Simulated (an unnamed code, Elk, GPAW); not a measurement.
## Ti3In: 3 runs at one level of theory

```xyz
4
Lattice="0.0000 3.3211 3.3211 3.3211 0.0000 3.3211 3.3211 3.3211 0.0000" Properties=species:S:1:pos:R:3 pbc="T T T"
In    3.3211    3.3211    3.3211
Ti    1.6605    1.6605    1.6605
Ti    0.0000    0.0000    0.0000
Ti    4.9816    4.9816    4.9816
```

The cell comes from a database or a generator and needn't be the stable form of this composition.

Alike in all runs: task equation of state; functional PBEsol; k mesh 7 × 7 × 7; occupations fermi-dirac, width 0.05 eV; no spin polarisation; no spin-orbit coupling.

| program and potentials | plane-wave cutoff (eV) | notes | equilibrium volume (Å³/atom) | bulk modulus (GPa) |
| --- | --- | --- | --- | --- |
| unnamed code, all-electron LAPW, scalar-relativistic | - | - | 17.41 | 116.3 |
| GPAW, PAW data sets generated for this functional | 600 | - | 17.44 | 117.5 |
| Elk, all-electron APW+lo, large basis | - | - | 17.41 | 116.1 |

The equilibrium volume spans 17.41 (unnamed code, all-electron LAPW, scalar-relativistic) to 17.44 Å³/atom (GPAW, PAW data sets generated for this functional), with all-electron results at 17.41. The bulk modulus spans 116.1 (Elk, all-electron APW+lo, large basis) to 117.5 GPa (GPAW, PAW data sets generated for this functional), with all-electron results at 116.1 to 116.3. For a metal such a mesh isn't converged, which the comparison doesn't need.

Differences between rows come from potentials, basis sets and numerical settings, since the functional is the same but for its coding. Runs on potential files found faulty are left out.

Wall time of the runs with 4 atoms in the input: PBEsol equation of state in the unnamed code, 62 s on 2 threads of Arm Neoverse V2. The hosts were shared, so the times are rough. The unnamed code was a development build.
